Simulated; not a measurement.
Write the native input for the program that does the following.

```yaml
Task: relaxation of cell and atoms
Functional: BLYP
Potentials_or_basis: built-in PAW
Cutoff: "420 eV (not typed: the program's choice for these potentials)"
k_mesh: 8 × 8 × 8
Occupations: fermi-dirac, width 0.05 eV
Spin: no spin polarisation
```

Crystal: SiO2.

```
CELL_PARAMETERS angstrom
-2.47729 2.47729 3.65567
2.47729 -2.47729 3.65567
2.47729 2.47729 -3.65567
ATOMIC_POSITIONS crystal
Si 0.75000 0.25000 0.50000
Si 0.00000 0.00000 0.00000
O 0.87500 0.02821 0.65321
O 0.77821 0.12500 0.15321
O 0.97179 0.62500 0.84679
O 0.37500 0.22179 0.34679
```

The cell comes from a database or a generator and needn't be the stable form of this composition.

These files were run (other wordings do the same):

input.yaml

```yaml
crystal:
  lattice:
    - [-2.4772904627, 2.4772904627, 3.6556712422]
    - [2.4772904627, -2.4772904627, 3.6556712422]
    - [2.4772904627, 2.4772904627, -3.6556712422]
  atoms:
    - { symbol: Si, position: [0.75, 0.25, 0.5] }
    - { symbol: Si, position: [0.0, 0.0, 0.0] }
    - { symbol: O, position: [0.875, 0.02821387, 0.65321387] }
    - { symbol: O, position: [0.77821387, 0.125, 0.15321387] }
    - { symbol: O, position: [0.97178613, 0.625, 0.84678613] }
    - { symbol: O, position: [0.375, 0.22178613, 0.34678613] }
hamiltonian:
  xc: blyp
  pseudopotentials: { kind: paw }
kpoints:
  mp_grid: { grid: [8, 8, 8] }
scf:
  occupations: { method: fermi_dirac, width: 0.05 }
output:
  forces: true
  stress: true
  eigenvalues: true
relax:
  f_tol: 0.01
  max_steps: 40
  cell: { stress_tol: 0.05 }
```

Potentials or basis: built-in PAW.

Launch:

```bash
$ dft run input.yaml --threads 2 --pin off --max-ram 5632MiB --backend cpu --events-out ev --progress --plain --runs-dir out
```

It gave:

```
Relaxed volume                         : 16.11 Å³/atom
Relaxed cell                           : a = 5.175 Å, b = 5.175 Å, c = 5.175 Å, α = 120.88°, β = 120.88°, γ = 88.49°
Space group after relaxing (to 0.05 Å) : I-42d (No. 122)
Energy gained by relaxing              : 11.4 meV/atom
Ionic steps                            : 12
Pressure after relaxing                : 0.0 GPa
Band gap on the k mesh                 : 5.62 eV, direct
```

Caveat: the plane-wave basis is chosen anew once the cell has moved, so the energies of steps on either side of that aren't comparable; the pressure holds a Pulay correction of +0.6 GPa for the finite cutoff; the PAW data sets come from PBE, with cores solved anew for the run's functional, which leaves a small shift of forces and pressure.

It took 21 s on 2 threads of AMD EPYC 9R45 96-Core Processor (Zen 5), on a shared host, peak memory 0.48 GiB.
